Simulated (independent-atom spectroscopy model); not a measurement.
KZnAs: photoelectron survey

Material: KZnAs, density 3.757 g/cm³ (from a cell in the Crystallography Open Database). Peak areas are calculated for a homogeneous solid (computed cross sections, dipole angular factors, TPP-2M paths, tabulated binding energies of the elements, no chemical shifts). The TPP-2M gap parameter is set to 0, which shortens the paths if the solid is an insulator. Listed are full shells bound by more than 14 eV, with kinetic energy above 150 eV and area above 1 % of the strongest (a doublet is listed only if both partners pass the cuts on binding and kinetic energy, and then whole if its stronger partner passes 1 %); Auger lines and the 2s levels of N, O and F are left out, and shallow levels are bands in real solids.

Conditions: photon energy 1486.7 eV, 54.7° between source and analyser.

Peaks as binding energy (eV) (assignment, relative intensity): 18.3 (K 3p, 4.5), 34.8 (K 3s, 3.6), 41.7 (As 3d, 22.4), 88.6 (Zn 3p3/2, 22.6), 91.4 (Zn 3p1/2, 11.7), 139.8 (Zn 3s, 12.3), 141.2 (As 3p3/2, 31.5), 146.2 (As 3p1/2, 16.3), 204.7 (As 3s, 15.1), 294.6 (K 2p3/2, 27.8), 297.3 (K 2p1/2, 14.3), 378.6 (K 2s, 23.4), 1021.8 (Zn 2p3/2, 100.0), 1044.9 (Zn 2p1/2, 49.8), 1196.2 (Zn 2s, 22.7).

Task: How do the shares of the listed intensity compare with the atomic fractions?

Result: Zn: 58.0 % of the intensity, 33.3 % of the atoms; As: 22.5 % of the intensity, 33.3 % of the atoms; K: 19.5 % of the intensity, 33.3 % of the atoms. Subshell cross sections and mean free paths differ from peak to peak.
